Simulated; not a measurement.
# Te2Rh: lattice vibrations and screening, part 2 of 2

This session takes Te2Rh and sets out to relax to small forces and stress, get the zone-centre modes and read the electric field gradients at the nuclei.

DFT PBE+D3(BJ), scalar-relativistic, plane waves, PAW. Earlier steps stand in the parts before.

## Step 3: Zone-centre modes

The COD entry's cell or inner coordinates are ideal or old and differ from later refinements, so a difference from it is no clean test against experiment.

input.yaml

```yaml
crystal:
  lattice:
    - [3.9189895362, 0.0, 0.0]
    - [-1.9594947681, 3.3939444955, 0.0]
    - [0.0, 0.0, 5.2674767492]
  atoms:
    - { symbol: Te, position: [0.3333333333, 0.6666666667, 0.2614249207] }
    - { symbol: Te, position: [0.6666666667, 0.3333333333, 0.7385750793] }
    - { symbol: Rh, position: [0.0, 0.0, 0.0] }
basis:
  ecutwfc: 420
kpoints:
  mp_grid: { grid: [12, 12, 8] }
hamiltonian:
  xc: pbe
  dispersion: d3bj
scf:
  occupations: { method: fermi_dirac, width: 0.15 }
output:
  eigenvalues: true
phonons:
  method: dfpt
  eigenvectors: true
```

The run is started by

```
> dft run input.yaml --threads 1 --pin off --max-ram 2560MiB --backend cpu --events-out ev --progress --plain --runs-dir out
```

Log:

```text
Warning: RAYON_NUM_THREADS=1 ignored (pool sized by the plan → 1); use --threads N
band count auto-derived: 31 (N_el = 49.0; filled up to band 25; 30 by the electrons, moments and atoms)
Engine: dft, aarch64-unknown-linux-gnu
Pseudopotentials: kind: paw
Pseudopotential: Te, paw, valence charge 16, recommended cutoff 420 eV (normal), Te.paw
Pseudopotential: Rh, paw, valence charge 17, recommended cutoff 420 eV (normal), Rh.paw
Functional definition: PBE
  parameter kappa = 0.804
  parameter beta = 0.06672455060314922
  exchange = pbe_x(kappa = kappa, mu = beta*pi^2/3)
  correlation = pbe_c(beta = beta)
Crystal: 3 atoms, lattice volume = 70.062 Å³
Basis set: ecut = 420 eV, 1385 PW (Γ), exchange–correlation on 54×54×72 points (8 copies of the dense FFT grid, shifted against one another)
Bands: 31, of which v1, the nominal top of the filled ones, is band 25 counted from 1 (24 counted from 0)
Symmetry: 12 space group operations
k-points: 320 of 1152 (irreducible under 2 space group operations, time reversal used)
Non-local potential: Te, projectors of the file, l = 0: 2, l = 1: 2, l = 2: 2, l = 3: 2
Non-local potential: Rh, projectors of the file, l = 0: 3, l = 1: 2, l = 2: 2, l = 3: 1
PAW form: soft (Blöchl's): semilocal exchange-correlation on the pseudo side does not see the compensation charge
PAW one-centre angular grid: Te, 590 points (default); XC on 64 Gauss nodes
PAW one-centre angular grid: Rh, 590 points (default); XC on 64 Gauss nodes
Initial density: superposition of atomic densities (neutral atoms: chi_scale 0, normalization atom), corrected by the library's trained network
Initial wavefunctions: pseudopotential atomic-orbital guess
Functional: x = pbe(κ = 0.804, μ = 0.2195149727645171), c = pbe(β = 0.06672455060314922)
SCF iter   1: F=—  HF=-20365.576339 eV  |F-HF|=—  |Δ(HF+E_count)|=         —  Δρ=3.92e-3  dr2=1.50e-2  ethr=1.77e-3  ⟨swp⟩=6.4  Hψ=42858  notcnv=0
preconditioner: auto → LDOS  [metal: Δε(μ)=0.009 eV  Ē_g=9.459 eV  σ=0.150 eV  W_gap=0.02  n_scr=22 (ndim 8)  ℏωp=20.3 eV  f_vac=0.010  D(μ)=1.56/eV (n_scr^D=8)  β→1.0]
SCF iter   2: F=—  HF=-20365.577155 eV  |F-HF|=—  |Δ(HF+E_count)|=   8.16e-4  Δρ=3.55e-3  dr2=9.93e-3  ethr=3.06e-5  ⟨swp⟩=2.0  Hψ=19914  notcnv=0
preconditioner: auto → Kerker (q_TF=auto, 2.570 Å⁻¹)  [metal: Δε(μ)=0.003 eV  Ē_g=9.443 eV  σ=0.150 eV  W_gap=0.01  n_scr=22 (ndim 8)  ℏωp=20.3 eV  f_vac=0.008  D(μ)=1.59/eV (n_scr^D=8)  β→0.5]
SCF iter   3: F=—  HF=-20365.575527 eV  |F-HF|=—  |Δ(HF+E_count)|=   1.63e-3  Δρ=4.65e-4  dr2=1.18e-4  ethr=2.03e-5  ⟨swp⟩=2.0  Hψ=11187  notcnv=0
SCF iter   4: F=—  HF=-20365.575635 eV  |F-HF|=—  |Δ(HF+E_count)|=   1.07e-4  Δρ=1.27e-4  dr2=1.12e-5  ethr=2.41e-7  ⟨swp⟩=2.1  Hψ=17337  notcnv=0
SCF iter   5: F=—  HF=-20365.575637 eV  |F-HF|=—  |Δ(HF+E_count)|=   1.71e-6  Δρ=3.52e-5  dr2=1.07e-6  ethr=2.29e-8  ⟨swp⟩=2.0  Hψ=12696  notcnv=0
SCF iter   6: F=—  HF=-20365.575637 eV  |F-HF|=—  |Δ(HF+E_count)|=   8.49e-8  Δρ=1.09e-5  dr2=1.82e-7  ethr=2.18e-9  ⟨swp⟩=2.0  Hψ=13299  notcnv=0
SCF iter   7: F=—  HF=-20365.575637 eV  |F-HF|=—  |Δ(HF+E_count)|=   6.32e-8  Δρ=4.55e-6  dr2=2.33e-8  ethr=3.72e-10  ⟨swp⟩=2.8  Hψ=17205  notcnv=0
SCF iter   8: F=—  HF=-20365.575637 eV  |F-HF|=—  |Δ(HF+E_count)|=   7.44e-9  Δρ=1.24e-6  dr2=2.10e-9  ethr=4.75e-11  ⟨swp⟩=2.0  Hψ=12989  notcnv=0
SCF iter   9: F=—  HF=-20365.575637 eV  |F-HF|=—  |Δ(HF+E_count)|=  3.13e-10  Δρ=5.00e-7  dr2=3.05e-10  ethr=4.28e-12  ⟨swp⟩=2.0  Hψ=12589  notcnv=0
SCF iter  10: F=—  HF=-20365.575637 eV  |F-HF|=—  |Δ(HF+E_count)|=  2.91e-11  Δρ=1.79e-7  dr2=2.57e-11  ethr=1.00e-12  ⟨swp⟩=2.7  Hψ=13534  notcnv=0
SCF iter  11: F=-20365.575637 eV  HF=-20365.575637 eV  |F-HF|=7.28e-12  |Δ(HF+E_count)|=  1.46e-11  Δρ=6.46e-8  dr2=3.78e-12  ethr=1.00e-12  ⟨swp⟩=6.0  Hψ=40828  notcnv=0
SCF 1 converged in 11 iterations: F = -20365.575637 eV  dr2 = 3.78e-12
DFPT response loops at Γ: preconditioner auto → Kerker (q_TF=auto, 2.570 Å⁻¹) (partly filled bands, converged f_vac=0.008); β = 1.00, the filter's whole step (`scf.mixing.beta` (0.50) is not read by the response loops under this deck's `scf.mixing.preconditioner`; to damp them name `kerker` or `kerker_dos`, under which they read `scf.mixing.beta`, and type it under 1.00, their step now; both keys bind the ground state too); Broyden in place of MSR1
the response loops of the zone centre start from zero, take more passes and end by a threshold: the memory limit or budget leaves too little room for the subspace of the ground state's own states beside the solves, or none could be made (phonons.method)
SCF converged after 11 iterations
Free energy (F): -20365.575637 eV
Harris-Foulkes:  -20365.575637 eV  (|F-HF|=7.28e-12)
Internal energy: -20365.459758 eV  (E = F + TS)
E sigma→0 (E₀):  -20365.517697 eV
Entropy (-TS):   -0.115879 eV (-38.626 meV/atom)
Fermi energy:    13.304553 eV
--- Per-component energies (eV) ---
  E_band       = -616.249805
  E_kinetic    = 939.197867
  E_local      = -4466.745514  (includes V_loc(G=0)·N_el)
  E_nonlocal   = -264.187030
  E_hartree    = 2349.232532
  E_xc         = -471.913424
  E_vxc        = -488.898189  (∫ρ·V_xc dr)
  E_paw        = -12913.593760  (= ΣΔE_a)
  E_vpaw       = -1034.082604  (= ΣTr[D̂ρ^β])
  E_aug_tail   = 0.000517  (compensation charges beyond the density's cutoff)
  E_ewald      = -5535.834035
  E_disp       = -1.616909  (pairwise vdW)
  E_smearing   = -0.115879  (= −TS)
  E_closure    = -0.000000  (closes the sum)
  Σ components = -20365.575637   (vs F -20365.575637, Δ=0.00e0)
--- Band table (eV; the first three rows and the last of 320) ---
  k-point 0: bands = ["-64.8812", "-32.8315", "-32.8315", "-32.7960", "-23.7757", "-23.7757", "-23.7646", "-23.7617", "-23.7469", "-23.7469", "-23.7416", "-23.7416", "-23.7399", "-23.7399", "-0.0985", "3.1624", "7.3014", "9.0247", "9.0247", "11.1444", "11.1444", "12.1201", "13.8169", "13.8169", "15.2498", "15.2498", "15.5931", "17.0039", "19.8364", "20.4284", "20.4284"]
  k-point 1: bands = ["-64.8812", "-32.8315", "-32.8315", "-32.7961", "-23.7747", "-23.7747", "-23.7648", "-23.7616", "-23.7485", "-23.7485", "-23.7418", "-23.7418", "-23.7390", "-23.7390", "-0.0231", "2.9096", "7.6372", "9.0421", "9.0421", "11.1384", "11.1384", "12.1025", "13.6563", "13.6563", "15.2252", "15.4557", "15.4557", "17.1349", "20.0885", "20.3658", "20.3658"]
  k-point 2: bands = ["-64.8812", "-32.8315", "-32.8315", "-32.7961", "-23.7720", "-23.7720", "-23.7650", "-23.7613", "-23.7520", "-23.7520", "-23.7426", "-23.7426", "-23.7374", "-23.7374", "0.2006", "2.3351", "8.4417", "9.0852", "9.0852", "11.1253", "11.1253", "12.0214", "13.3554", "13.3554", "14.4248", "15.8857", "15.8857", "17.5183", "20.1852", "20.1852", "20.4879"]
  k-point 319: bands = ["-64.8809", "-32.8373", "-32.8349", "-32.7959", "-23.7725", "-23.7671", "-23.7670", "-23.7572", "-23.7548", "-23.7508", "-23.7399", "-23.7392", "-23.7380", "-23.7360", "2.0107", "2.1974", "7.9148", "7.9238", "9.6760", "9.7909", "10.5666", "11.3802", "11.6285", "11.8666", "12.3303", "16.0624", "16.1160", "19.9671", "20.4711", "21.3212", "21.4627"]
--- Phonons (Γ-DFPT): 4 representative perturbations + reference, on 320 of 1152 k-points (Σ response iterations 34) ---
  k mesh reduced under 2 symmetry operations, with k and −k counted as one. Each operation leaves every solved perturbation unchanged. A smaller set is not used because it would not reduce the number of displacements times k-points to solve
  ASR residual: 2.263e-3 → 0.000e0 eV/Å²; symmetrization residual: 8.722e-5 eV/Å²
  pairwise dispersion correction: d3bj (s6 = 1.0, s8 = 0.7875, a1 = 0.4289, a2_bohr = 4.4407), with the weights of each atom's references fixed at the reference crystal's, and the forces and stress that the weights' published response gives there kept as a pressure on the atom's counted neighbours (hamiltonian.dispersion)
  ASR residual per site (eV/Å²): 3.72e-4 3.72e-4 2.26e-3
  Γ frequencies (cm⁻¹): 0.00 0.00 0.00 113.90 113.90 150.51 178.59 196.75 196.75
  non-analytic LO–TO correction: not included (Born effective charges unavailable; polar crystals: no LO–TO splitting at Γ)
```

Wall time 8.8 min (1 thread of Arm Neoverse V2, shared host); peak memory 1.9 GiB.

The optical modes at Γ, the three translations left out (i: imaginary):

```
cm⁻¹   meV  modes
 114  14.1      2
 151  18.7      1
 179  22.1      1
 197  24.4      2
```

Displacements in the lowest optical mode (114 cm⁻¹), eigenvector over the root of the mass, scaled so that the longest move is 1. It is one member of a degenerate level, so its direction within the level is arbitrary.

```
atom     x      y     z
 Te1  0.00   1.00  0.00
 Te2  0.00  -1.00  0.00
 Rh3  0.00   0.00  0.00
```

Displacements in the highest mode (197 cm⁻¹), eigenvector over the root of the mass, scaled so that the longest move is 1. It is one member of a degenerate level, so its direction within the level is arbitrary.

```
atom     x      y     z
 Te1  0.00   0.40  0.00
 Te2  0.00   0.40  0.00
 Rh3  0.00  -1.00  0.00
```

## Step 4: Field gradients

Changes to input.yaml since step 3:

```diff
@@ -19,5 +19,11 @@
 output:
+  forces: true
+  stress: true
   eigenvalues: true
-phonons:
-  method: dfpt
-  eigenvectors: true
+  efg: {}
+checkpoint:
+  read: start.run
+  write: ck
+  compress: false
+  write_wavefunctions: false
+  write_every: 100000
```

The run is started by

```
> dft run input.yaml --threads 1 --pin off --max-ram 2560MiB --backend cpu --events-out ev --progress --plain --runs-dir out
```

Log (excerpt; [...] marks lines left out):

```text
Warning: RAYON_NUM_THREADS=1 ignored (pool sized by the plan → 1); use --threads N
band count auto-derived: 31 (N_el = 49.0; filled up to band 25; 30 by the electrons, moments and atoms)
Rh, Te: output.efg is read without spin–orbit coupling, which moves field gradients at and beside such atoms by some per cent and up to a factor of two; PAW files take it under magnetization.noncollinear and magnetization.spin_orbit
[...]
Pseudopotentials: kind: paw
Pseudopotential: Te, paw, valence charge 16, recommended cutoff 420 eV (normal), Te.paw
Pseudopotential: Rh, paw, valence charge 17, recommended cutoff 420 eV (normal), Rh.paw
Functional definition: PBE
[...]
Crystal: 3 atoms, lattice volume = 70.062 Å³
Basis set: ecut = 420 eV, 1385 PW (Γ), exchange–correlation on 54×54×72 points (8 copies of the dense FFT grid, shifted against one another)
[...]
Fermi energy:    13.304553 eV
[...]
--- Forces (eV/Å), atoms counted from 1 ---
  atom   1  Te     0.00000000     0.00000000     0.00003621
  atom   2  Te     0.00000000    -0.00000000    -0.00003621
  atom   3  Rh     0.00000000     0.00000000     0.00000000
[...]
--- Stress (GPa, compression-positive) ---
       -0.000588       0.000000      -0.000000
       -0.000000      -0.000588       0.000000
        0.000000       0.000000       0.000190
  P = ⅓ Tr σ = -0.0003 GPa (-0.003 kbar)
--- PAW observables at the nuclei: V_zz in 10²¹ V/m², potentials from the cell's mean, atoms counted from 1 ---
  atom   1  Te V_zz =    +4.626241   η = 0.0000   by run symmetry: allowed
            electrostatic potential = -8652.239761 V   contact ρ = none
  atom   2  Te V_zz =    +4.626241   η = 0.0000   by run symmetry: allowed
            electrostatic potential = -8652.239761 V   contact ρ = none
  atom   3  Rh V_zz =    +1.437594   η = 0.0000   by run symmetry: allowed
            electrostatic potential = -7021.414124 V   contact ρ = none
--- Band table (eV; the first three rows and the last of 131) ---
[...]
```

Wall time 12 s (1 thread of Arm Neoverse V2, shared host); peak memory 0.52 GiB.

Field gradients at the distinct sites:

```
atom  V_zz (10²¹ V/m²)     η
 Te1              4.63  0.00
 Rh3              1.44  0.00
```

## Step 5: Summary of results

The summary covers parts 1 to 2.

| quantity | value |
| --- | --- |
| optical modes at Γ | 114 to 197 cm⁻¹ |
| largest V_zz, in size | 4.63 ×10²¹ V/m² at Te |

What this shows: No zone-centre mode is imaginary. That tests stability at Γ alone. The largest field gradient is at Te1 (4.63 ×10²¹ V/m²); where the nucleus has a quadrupole moment, the product sets the coupling seen in NMR or NQR. η is zero at all sites: each lies on an axis of threefold or higher symmetry, or has no gradient. Spin-orbit coupling is left out, which matters for gradients at heavy nuclei. Spin-orbit coupling is left out for Te. For a metal these values are sensitive to the k mesh.
